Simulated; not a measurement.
**Equation of state of NaScSe2 from a dense series**

```xyz
4
Lattice="1.9595 1.1313 6.9027 -1.9595 1.1313 6.9027 0.0000 -2.2627 6.9027" Properties=species:S:1:pos:R:3 pbc="T T T"
Na    0.0000    0.0000    0.0000
Sc    0.0000    0.0000   10.3540
Se    0.0000    0.0000    4.9612
Se    0.0000    0.0000   15.7468
```

Atom numbers follow the list: Na1, Sc2, Se3, Se4.

Conventional cell: a = 3.919 Å, b = 3.919 Å, c = 20.708 Å, α = 90.00°, β = 90.00°, γ = 120.00°. Na (atom 1) has 6 Se at 2.98 Å as nearest neighbours. Sc (atom 2) has 6 Se at 2.72 Å as nearest neighbours. Se (atom 3) has 3 Sc at 2.72 Å and 3 Na at 2.98 Å as nearest neighbours.

The cell is COD entry 7062019, as deposited and not checked against the literature; nothing was relaxed.

Level of theory: DFT, PBEsol, all-electron LAPW, scalar-relativistic.

Numerical set-up: a Γ-centred 7×7×7 k mesh, Fermi–Dirac smearing of 0.02 eV, basis error target 1 meV/atom, no spin polarisation.

The cell is scaled evenly. Fractional coordinates are held (clamped ions).

| V (Å³/atom) | P (GPa) |
| --- | --- |
| 21.577 | 2.53 |
| 22.036 | 1.12 |
| 22.495 | -0.16 |
| 22.725 | -0.75 |
| 22.954 | -1.30 |
| 23.184 | -1.83 |
| 23.413 | -2.34 |
| 23.872 | -3.27 |

Question: Fit a third-order Birch–Murnaghan curve to the pressures.

Answer: P = (3B0/2)(y^(7/2) − y^(5/2))[1 + (3/4)(B0′ − 4)(y − 1)] with y = (V0/V)^(2/3) fits within 0.01 GPa for V0 = 22.436 Å³/atom, B0 = 59.8 GPa and B0′ = 4.10.

Question: Predict the pressure at the withheld volume, 24.331 Å³/atom.

Answer: There y = 0.9474, so the fit gives -4.11 GPa; the run gave -4.10 GPa.

Cost: 9 timed runs behind this (inputs of 4 atoms) needed 22 to 32 s of wall time each (median 30 s), on one thread of Intel Xeon 6975P-C (Granite Rapids) or Intel Xeon Platinum 8488C (Sapphire Rapids). Launch command: `dft run input.yaml --threads 1 --pin off --max-ram 4096MiB --backend cpu --events-out ev --progress --plain --runs-dir out`. The hosts were shared with other jobs. The program was a development build.
